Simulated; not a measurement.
B2W: stable or not

It was relaxed at this level from a cell as deposited in COD.

Computed with an electronic-structure code, DFT PBE, scalar-relativistic, plane waves, PAW. Settings of the last relaxation (12-atom cell): 420 eV, 12×12×4 k points, Gaussian smearing of 0.10 eV, no spin polarisation.

```yaml
crystal:
  lattice:
    - [3.01788, 0.00000, 0.00000]
    - [-1.50894, 2.61356, 0.00000]
    - [0.00000, 0.00000, 14.05290]
  atoms:
    - { symbol: B, position: [0.33333, 0.66667, 0.97702] }
    - { symbol: B, position: [0.66667, 0.33333, 0.47702] }
    - { symbol: B, position: [0.33333, 0.66667, 0.52298] }
    - { symbol: B, position: [0.66667, 0.33333, 0.02298] }
    - { symbol: B, position: [0.33333, 0.66667, 0.75000] }
    - { symbol: B, position: [0.66667, 0.33333, 0.25000] }
    - { symbol: B, position: [0.00000, 0.00000, 0.25000] }
    - { symbol: B, position: [0.00000, 0.00000, 0.75000] }
    - { symbol: W, position: [0.33333, 0.66667, 0.13515] }
    - { symbol: W, position: [0.66667, 0.33333, 0.63515] }
    - { symbol: W, position: [0.33333, 0.66667, 0.36485] }
    - { symbol: W, position: [0.66667, 0.33333, 0.86485] }
```

Formation energies are uncorrected and refer to the elements' standard structures at the same level.

Problem. These tests were run: energy against the elements; random kick, then relaxation without symmetry; phonons at Γ; elastic tensor. What do they show?

Solution.

| test | result |
| --- | --- |
| energy against the elements | −0.34 eV/atom |
| random kick, then relaxation without symmetry | returns |
| phonons at Γ | lowest optical mode 91 cm⁻¹ |
| elastic tensor | least eigenvalue 223 GPa |

It fails none of these tests. Competing phases weren't compared here. Phonons away from Γ weren't computed.

Spin–orbit coupling, which can matter for W, is left out. The kick test ran on a coarse mesh. The run for the phonons used a 12×12×4 k mesh and Fermi–Dirac smearing of 0.15 eV. The run for the elastic tensor used a 12×12×4 k mesh and Fermi–Dirac smearing of 0.15 eV.

Wall time of the runs, where recorded: PBE single point (12 atoms), 4.9 s; PBE cell relaxation (2 runs, 12 atoms), 32 s to 2 min each; PBE elastic-constant run (12 atoms), 21 min; PBE phonon run, 25 min. They ran on one thread of Intel Xeon Platinum 8259CL (Skylake/Cascade Lake). Launch command: `dft run input.yaml --threads 1 --pin off --max-ram 2560MiB --backend cpu --events-out ev --progress --plain --runs-dir out`. The times give a sense of scale, and aren't a controlled comparison. The hosts were shared with other jobs. The program was a development build.
